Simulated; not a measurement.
**RbCuO2: one cell, many SCF starts**

How much does the result for RbCuO2 depend on the starting moments? The same cell is run from several starts. We look at RbCuO2: the deposited crystal structure (space group Cmcm), with 8 atoms per cell. Source: COD entry 1527506.

Method: DFT LDA+U, PAW, plane waves, scalar-relativistic; U − J = 4 eV on Cu d.

## 1. Starting point

The structure is orthorhombic, space group Cmcm (No. 63). The conventional cell has a = 4.780 Å, b = 12.020 Å, c = 5.430 Å, α = 90.00°, β = 90.00°, γ = 90.00°. Cu (site symmetry m2m) is surrounded by 4 O at 1.85 Å. O (site symmetry m) is surrounded by 2 Cu at 1.85 Å. Rb (site symmetry m2m) has 6 O at 2.80 to 2.95 Å as nearest neighbours.

As a file:

```
CELL_PARAMETERS angstrom
2.39000 -6.01000 0.00000
2.39000 6.01000 0.00000
0.00000 0.00000 5.43000
ATOMIC_POSITIONS crystal
Cu 0.00000 0.00000 0.25000
Cu 0.00000 0.00000 0.75000
O 0.89600 0.10400 0.00000
O 0.10400 0.89600 0.50000
O 0.10400 0.89600 0.00000
O 0.89600 0.10400 0.50000
Rb 0.69200 0.30800 0.25000
Rb 0.30800 0.69200 0.75000
```

Labels such as Rb8 number the atoms in the order of the input file.

Planned first: parallel moments, plain SCF; opposed moments +-, plain SCF; no spin polarisation; spin on, no moments given (the program may seed its own), plain SCF. Further starts follow from what these give.

A plain SCF has the search for lower states switched off and ends at the first converged state. 

Moments by site are taken inside atomic spheres; the rest lies between them.

## 2. Parallel moments, plain SCF

Input file input.yaml:

```yaml
crystal:
  lattice:
    - [2.39, -6.01, 0.0]
    - [2.39, 6.01, 0.0]
    - [0.0, 0.0, 5.43]
  atoms:
    - { symbol: Cu, position: [0.0, 0.0, 0.25], spin: 1.0 }
    - { symbol: Cu, position: [0.0, 0.0, 0.75], spin: 1.0 }
    - { symbol: O, position: [0.896, 0.104, 0.0] }
    - { symbol: O, position: [0.104, 0.896, 0.5] }
    - { symbol: O, position: [0.104, 0.896, 0.0] }
    - { symbol: O, position: [0.896, 0.104, 0.5] }
    - { symbol: Rb, position: [0.692, 0.308, 0.25] }
    - { symbol: Rb, position: [0.308, 0.692, 0.75] }
magnetization:
  spin_polarized: true
hamiltonian:
  xc: lda
  pseudopotentials: { kind: paw }
  hubbard: { sites: [{ species: Cu, l: d, u_eff: 4.0 }] }
basis:
  ecutwfc: 420
kpoints:
  mp_grid: { grid: [4, 4, 4] }
scf:
  occupations: { method: fermi_dirac, width: 0.05 }
  lower_state_search: "off"
output:
  forces: true
  stress: true
```

Launch:

```console
$ dft run input.yaml --threads 2 --pin off --max-ram 5120MiB --backend cpu --events-out ev --progress --plain --runs-dir out
```

Output (excerpt; [...] marks lines left out):

```text
Cu: projections on atomic orbitals take those of the free atom [Ne] 3s2 3p6 3d10 4s1, of charge +0.00 (hamiltonian.pseudopotentials.projection_atoms); the dataset's partial waves leave at most 2.0e-6 of an orbital's norm unspanned inside its sphere
O: projections on atomic orbitals take those of the free atom [He] 2s2 2p4, of charge +0.00 (hamiltonian.pseudopotentials.projection_atoms); the dataset's partial waves leave at most 1.9e-8 of an orbital's norm unspanned inside its sphere
Rb: projections on atomic orbitals take those of the free atom [Ar 3d10] 4s2 4p6 5s1, of charge +0.00 (hamiltonian.pseudopotentials.projection_atoms); the dataset's partial waves leave at most 2.5e-6 of an orbital's norm unspanned inside its sphere
[...]
Pseudopotentials: kind: paw
Pseudopotential: Cu, paw, valence charge 19, recommended cutoff 420 eV (normal), Cu.paw
Pseudopotential: O, paw, valence charge 6, recommended cutoff 420 eV (normal), O.paw
Pseudopotential: Rb, paw, valence charge 9, recommended cutoff 420 eV (normal), Rb.paw
Functional definition: SPW92
[...]
Crystal: 8 atoms, lattice volume = 155.992 Å³
Basis set: ecut = 420 eV, 3017 PW (Γ)
Bands: 50, of which v1, the nominal top of the filled ones, is band 40 counted from 1 (39 counted from 0)
Symmetry: 8 space group operations
Space group: Cmcm (ITA 63), of the structure as read, at distance tolerance 5.4e-5 Å
Magnetic group: BNS 63.457 (UNI 555), of the structure as read, at distance tolerance 5.4e-5 Å
k-points: 21 of 64
[...]
Starting moments: Σ|m| = 2 μB on 2 of 8 sites
[...]
SCF iter  18: F=-21669.686130 eV  HF=-21669.686130 eV  |F-HF|=1.46e-11  |Δ(HF+E_count)|=  5.60e-10  Δρ=2.29e-7 (↑2.29e-7 ↓1.49e-7)  dr2=2.28e-10  dr2_m=1.45e-11  M=0.000 μB ∫|m|=0.000 μB  ethr=9.17e-12  ⟨swp⟩=1.8  Hψ=5692  notcnv=0
WARN: the starting moments were not kept: the SCF closed with an absolute magnetisation of 6.8e-6 μB, where they sum to 2 μB in size (2 sites). That is at most 0.1 of that sum. Measured as dr2_m measures the in/out step, that magnetisation stands 1.1e-11 eV from none, at or under the [...]
SCF converged after 18 iterations
Magnetization: 0.0000 μB (40.0000 up, 40.0000 down)
Absolute magnetization: 0.0000 μB (∫|ρ↑−ρ↓|, with the PAW one-centre terms)
Spin contamination: 0.0000 ħ² per cell (⟨S²⟩ above its minimum at these occupations)
[...]
Free energy (F): -21669.686130 eV
[...]
E sigma→0 (E₀):  -21669.686124 eV
Entropy (-TS):   -0.000011 eV (-0.001 meV/atom)
Fermi energy:    4.412267 eV
[...]
--- Forces (eV/Å), atoms counted from 1 ---
  atom   1  Cu     0.00000000     0.29518857     0.00000000
  atom   2  Cu     0.00000000    -0.29518857     0.00000000
  atom   3  O      0.00000000    -0.76329361    -0.13919778
  atom   4  O      0.00000000     0.76329361    -0.13919778
  atom   5  O      0.00000000     0.76329361     0.13919778
  atom   6  O      0.00000000    -0.76329361     0.13919778
  atom   7  Rb     0.00000000    -0.05244706     0.00000000
  atom   8  Rb     0.00000000     0.05244706     0.00000000
[...]
--- Stress (GPa, compression-positive) ---
       -1.728985       0.000000       0.000000
        0.000000      -6.983706       0.000000
        0.000000       0.000000      -5.497813
  P = ⅓ Tr σ = -4.7368 GPa (-47.368 kbar)
Occupation matrices written to <dir>
```

It took 14 s on 2 threads of Arm Neoverse V2, shared host; peak memory 0.64 GiB.

End: non-magnetic, a gap of 1.01 eV on the k-mesh.

## 3. Opposed moments +-, plain SCF

input.yaml: that of step 2 with these lines changed.

```diff
@@ -7,3 +7,3 @@
     - { symbol: Cu, position: [0.0, 0.0, 0.25], spin: 1.0 }
-    - { symbol: Cu, position: [0.0, 0.0, 0.75], spin: 1.0 }
+    - { symbol: Cu, position: [0.0, 0.0, 0.75], spin: -1.0 }
     - { symbol: O, position: [0.896, 0.104, 0.0] }
```

Launch:

```console
$ dft run input.yaml --threads 2 --pin off --max-ram 5120MiB --backend cpu --events-out ev --progress --plain --runs-dir out
```

Output (excerpt; [...] marks lines left out):

```text
[... 14 lines as in an earlier run ...]
Symmetry: 4 space group operations
Space group: Amm2 (ITA 38), of the structure as read, at distance tolerance 5.4e-5 Å
Magnetic group: BNS 63.460 (UNI 558), of the structure as read, at distance tolerance 5.4e-5 Å
k-points: 21 of 64 (time reversal used)
[... 11 lines as in an earlier run ...]
Starting moments: Σ|m| = 2 μB on 2 of 8 sites
Starting magnetic order: antiferromagnet; an inversion exchanges its spin sublattices: spin-degenerate at every k-point
[... 2 lines as in an earlier run ...]
SCF iter   1: F=—  HF=-21671.630070 eV  |F-HF|=—  |Δ(HF+E_count)|=         —  Δρ=6.52e-2 (↑6.52e-2 ↓6.52e-2)  dr2=1.18e1  dr2_m=3.08e0  M=-0.000 μB ∫|m|=0.471 μB  β_m=0.30  ethr=3.10e-3  ⟨swp⟩=7.0  Hψ=8476  notcnv=0  defer=14
[...]
[... 1 line as in an earlier run ...]
[...]
spin-set hold released at iteration 8 (site moments contracting): the magnetisation degrees of freedom join the quasi-Newton model from the next iteration; the mixer history was flushed
[...]
SCF iter  19: F=-21669.686130 eV  HF=-21669.686130 eV  |F-HF|=1.31e-10  |Δ(HF+E_count)|=  5.02e-10  Δρ=8.57e-7 (↑7.24e-7 ↓8.57e-7)  dr2=4.88e-9  dr2_m=5.14e-11  M=-0.000 μB ∫|m|=0.000 μB  ethr=2.15e-11  ⟨swp⟩=2.0  Hψ=5356  notcnv=0
WARN: the starting moments were not kept: the SCF closed with an absolute magnetisation of 1.5e-5 μB, where they sum to 2 μB in size (2 sites). That is at most 0.1 of that sum. Measured as dr2_m measures the in/out step, that magnetisation stands 1.4e-10 eV from none, at or under the [...]
SCF converged after 19 iterations
Magnetization: -0.0000 μB (40.0000 up, 40.0000 down)
Absolute magnetization: 0.0000 μB (∫|ρ↑−ρ↓|, with the PAW one-centre terms)
Spin contamination: 0.0000 ħ² per cell (⟨S²⟩ above its minimum at these occupations)
[...]
Free energy (F): -21669.686130 eV
[...]
E sigma→0 (E₀):  -21669.686124 eV
Entropy (-TS):   -0.000011 eV (-0.001 meV/atom)
Fermi energy:    4.412256 eV
[... 33 lines left out: energy terms, forces, stress ...]
Occupation matrices written to <dir>
```

It took 23 s on 2 threads of Arm Neoverse V2, shared host; peak memory 0.59 GiB.

This is the state of step 2 again (non-magnetic), after 19 iterations.

## 4. No spin polarisation

input.yaml: that of step 3 with these lines changed.

```diff
@@ -6,4 +6,4 @@
   atoms:
-    - { symbol: Cu, position: [0.0, 0.0, 0.25], spin: 1.0 }
-    - { symbol: Cu, position: [0.0, 0.0, 0.75], spin: -1.0 }
+    - { symbol: Cu, position: [0.0, 0.0, 0.25] }
+    - { symbol: Cu, position: [0.0, 0.0, 0.75] }
     - { symbol: O, position: [0.896, 0.104, 0.0] }
@@ -14,4 +14,2 @@
     - { symbol: Rb, position: [0.308, 0.692, 0.75] }
-magnetization:
-  spin_polarized: true
 hamiltonian:
```

Launch:

```console
$ dft run input.yaml --threads 2 --pin off --max-ram 5120MiB --backend cpu --events-out ev --progress --plain --runs-dir out
```

Output (excerpt; [...] marks lines left out):

```text
[... 13 lines as in an earlier run ...]
Bands: 48, of which v1, the nominal top of the filled ones, is band 40 counted from 1 (39 counted from 0)
[... 13 lines as in an earlier run ...]
[...]
[... 2 lines as in an earlier run ...]
SCF iter   1: F=—  HF=-21671.717756 eV  |F-HF|=—  |Δ(HF+E_count)|=         —  Δρ=8.77e-2  dr2=1.07e1  ethr=3.10e-3  ⟨swp⟩=6.9  Hψ=3947  notcnv=0  defer=1
[...]
SCF iter  12: F=-21669.686130 eV  HF=-21669.686130 eV  |F-HF|=3.34e-8  |Δ(HF+E_count)|=   3.26e-8  Δρ=5.51e-6  dr2=3.18e-8  ethr=1.25e-10  ⟨swp⟩=4.0  Hψ=3356  notcnv=0
[...]
SCF converged after 12 iterations
Free energy (F): -21669.686130 eV
[...]
E sigma→0 (E₀):  -21669.686124 eV
Entropy (-TS):   -0.000011 eV (-0.001 meV/atom)
Fermi energy:    4.412250 eV
[... 33 lines left out: energy terms, forces, stress ...]
Occupation matrices written to <dir>
```

Run time: 5.5 s. Hardware: 2 threads of Arm Neoverse V2, shared host; peak memory 0.54 GiB.

Nothing new: the 12 iterations lead to the state found in step 2 (non-magnetic).

## 5. Spin on, no moments given (the program may seed its own), plain SCF

input.yaml: that of step 4 with these lines changed.

```diff
@@ -28 +28,7 @@
   stress: true
+  write_density: true
+  write_potential: true
+  elf: true
+  volumetric_format: npy
+magnetization:
+  spin_polarized: true
```

Launch:

```console
$ dft run input.yaml --threads 2 --pin off --max-ram 5120MiB --backend cpu --events-out ev --progress --plain --runs-dir out
```

Output (excerpt; [...] marks lines left out):

```text
[... 3 lines as in an earlier run ...]
band count auto-derived: 49 (N_el = 80.0; filled up to band 40; 48 by the electrons, moments and atoms)
[... 10 lines as in an earlier run ...]
Bands: 49, of which v1, the nominal top of the filled ones, is band 40 counted from 1 (39 counted from 0)
[... 16 lines as in an earlier run ...]
SCF iter   1: F=—  HF=-21671.834376 eV  |F-HF|=—  |Δ(HF+E_count)|=         —  Δρ=4.44e-2 (↑4.44e-2 ↓4.44e-2)  dr2=1.11e1  dr2_m=0.00e0  M=0.000 μB ∫|m|=0.000 μB  β_m=0.30  ethr=3.10e-3  ⟨swp⟩=6.9  Hψ=4091  notcnv=0  defer=3
[...]
[... 1 line as in an earlier run ...]
[...]
SCF iter  17: F=-21669.686130 eV  HF=-21669.686130 eV  |F-HF|=3.31e-9  |Δ(HF+E_count)|=   6.60e-8  Δρ=1.34e-6 (↑1.34e-6 ↓1.34e-6)  dr2=1.76e-8  dr2_m=0.00e0  M=0.000 μB ∫|m|=0.000 μB  ethr=1.25e-10  ⟨swp⟩=13.3  Hψ=7011  notcnv=0
[...]
SCF converged after 17 iterations
Magnetization: 0.0000 μB (40.0000 up, 40.0000 down)
Absolute magnetization: 0.0000 μB (∫|ρ↑−ρ↓|)
Spin contamination: 0.0000 ħ² per cell (⟨S²⟩ above its minimum at these occupations)
Per-site moments (μB) at R_I (Å): [(0.0, 0.7612280695958096), (0.0, 0.7612280695958096), (0.0, 0.7612280695958096), (0.0, 0.7612280695958096), (0.0, 0.7612280695958096), (0.0, 0.7612280695958096), (0.0, 1.1561413669035299), (0.0, 1.1561413669035299)]
Free energy (F): -21669.686130 eV
[...]
E sigma→0 (E₀):  -21669.686124 eV
Entropy (-TS):   -0.000011 eV (-0.001 meV/atom)
Fermi energy:    4.412232 eV
[... 38 lines left out: energy terms, forces, stress, bands ...]
Occupation matrices written to <dir>
```

Wall time 12 s (2 threads of Arm Neoverse V2, shared host); peak memory 0.65 GiB.

Nothing new: the 17 iterations lead to the state found in step 2 (non-magnetic).

## 6. Parallel moments scaled by 1.5, plain SCF

input.yaml: that of step 5 with these lines changed.

```diff
@@ -6,4 +6,4 @@
   atoms:
-    - { symbol: Cu, position: [0.0, 0.0, 0.25] }
-    - { symbol: Cu, position: [0.0, 0.0, 0.75] }
+    - { symbol: Cu, position: [0.0, 0.0, 0.25], spin: 1.5 }
+    - { symbol: Cu, position: [0.0, 0.0, 0.75], spin: 1.5 }
     - { symbol: O, position: [0.896, 0.104, 0.0] }
@@ -14,2 +14,4 @@
     - { symbol: Rb, position: [0.308, 0.692, 0.75] }
+magnetization:
+  spin_polarized: true
 hamiltonian:
@@ -28,7 +30 @@
   stress: true
-  write_density: true
-  write_potential: true
-  elf: true
-  volumetric_format: npy
-magnetization:
-  spin_polarized: true
```

Launch:

```console
$ dft run input.yaml --threads 2 --pin off --max-ram 5120MiB --backend cpu --events-out ev --progress --plain --runs-dir out
```

Output (excerpt; [...] marks lines left out):

```text
[... 29 lines as in an earlier run ...]
Starting moments: Σ|m| = 3 μB on 2 of 8 sites
[... 2 lines as in an earlier run ...]
SCF iter   1: F=—  HF=-21671.112441 eV  |F-HF|=—  |Δ(HF+E_count)|=         —  Δρ=1.08e-1 (↑1.08e-1 ↓4.97e-2)  dr2=1.22e1  dr2_m=6.99e0  M=0.008 μB ∫|m|=0.876 μB  β_m=0.30  ethr=3.10e-3  ⟨swp⟩=7.5  Hψ=8492  notcnv=0  defer=4
[...]
[... 1 line as in an earlier run ...]
[...]
spin-set hold released at iteration 8 (site moments contracting): the magnetisation degrees of freedom join the quasi-Newton model from the next iteration; the mixer history was flushed
[...]
SCF iter  18: F=-21669.686130 eV  HF=-21669.686130 eV  |F-HF|=5.09e-11  |Δ(HF+E_count)|=  1.71e-10  Δρ=1.72e-7 (↑1.38e-7 ↓1.72e-7)  dr2=1.89e-10  dr2_m=9.59e-13  M=-0.000 μB ∫|m|=0.000 μB  ethr=5.69e-12  ⟨swp⟩=1.5  Hψ=4965  notcnv=0
WARN: the starting moments were not kept: the SCF closed with an absolute magnetisation of 2.0e-6 μB, where they sum to 3 μB in size (2 sites). That is at most 0.1 of that sum. Measured as dr2_m measures the in/out step, that magnetisation stands 1.8e-12 eV from none, at or under the [...]
SCF converged after 18 iterations
Magnetization: -0.0000 μB (40.0000 up, 40.0000 down)
Absolute magnetization: 0.0000 μB (∫|ρ↑−ρ↓|, with the PAW one-centre terms)
Spin contamination: 0.0000 ħ² per cell (⟨S²⟩ above its minimum at these occupations)
[...]
Free energy (F): -21669.686130 eV
[...]
E sigma→0 (E₀):  -21669.686124 eV
Entropy (-TS):   -0.000011 eV (-0.001 meV/atom)
Fermi energy:    4.412269 eV
[... 33 lines left out: energy terms, forces, stress ...]
Occupation matrices written to <dir>
```

It took 15 s on 2 threads of Arm Neoverse V2, shared host; peak memory 0.65 GiB.

This is the state of step 2 again (non-magnetic), after 18 iterations.

## 7. Comparing the starts

| step | iterations | state | moments of Cu1 Cu2 (μB) | total (μB) | gap (eV) | pressure (GPa) | above lowest (meV/atom) |
| --- | --- | --- | --- | --- | --- | --- | --- |
| 2 | 18 | 1 | 0.00 0.00 | 0.00 | 1.01 | -4.7 | 0.0 |
| 3 | 19 | 1 | 0.00 0.00 | 0.00 | 1.01 | -4.7 | 0.0 |
| 4 | 12 | 1 | 0.00 0.00 | 0.00 | 1.01 | -4.7 | 0.0 |
| 5 | 17 | 1 | 0.00 0.00 | 0.00 | 1.01 | -4.7 | 0.0 |
| 6 | 18 | 1 | 0.00 0.00 | 0.00 | 1.01 | -4.7 | 0.0 |

States are numbered from the lowest. Starts by step: 2 parallel moments, plain SCF; 3 opposed moments +-, plain SCF; 4 no spin polarisation; 5 spin on, no moments given (the program may seed its own), plain SCF; 6 parallel moments scaled by 1.5, plain SCF.

The 5 runs of this session took 69 s in all, from 5.5 s to 23 s each.

Decimal logarithm of the largest residual (eV) by iteration, counted through all cycles of a run:

| iteration | step 2 | step 3 | step 4 | step 5 | step 6 |
| --- | --- | --- | --- | --- | --- |
| 1 | 1.1 | 1.1 | 1.0 | 1.0 | 1.1 |
| 2 | 0.5 | 0.5 | 0.2 | 0.5 | 0.6 |
| 3 | 0.2 | 0.2 | 0.6 | 0.4 | 0.3 |
| 4 | -0.3 | -0.3 | -0.6 | 0.6 | 0.1 |
| 5 | -0.5 | -0.5 | -1.2 | 0.4 | -0.2 |
| 6 | -0.8 | -0.8 | -2.2 | 0.2 | -0.4 |
| 8 | -1.3 | -1.3 | -4.1 | -0.9 | -0.9 |
| 9 | -1.5 | -1.5 | -4.8 | -2.0 | -1.1 |
| 11 | -3.3 | -3.4 | -6.8 | -2.3 | -2.3 |
| 12 | -2.9 | -3.0 | -7.5 | -3.1 | -3.1 |
| 14 | -6.0 | -5.2 | - | -5.2 | -5.7 |
| 16 | -6.9 | -6.2 | - | -6.7 | -8.2 |
| 17 | -8.1 | -7.0 | - | -7.8 | -8.3 |
| 19 | - | -8.3 | - | - | - |

## 8. Results

| quantity | value |
| --- | --- |
| distinct states | 1 from 5 converged runs |
| lowest state | non-magnetic |
| total moment | 0.00 μB per cell |
| gap on the k-mesh | 1.01 eV |
| pressure | -4.7 GPa |
| largest force | 0.776 eV/Å |

In words: The 5 converged runs end in 1 distinct state. Spin polarisation gains nothing here: every starting moment dies out. The search isn't exhaustive: larger magnetic cells and non-collinear orders weren't tried.
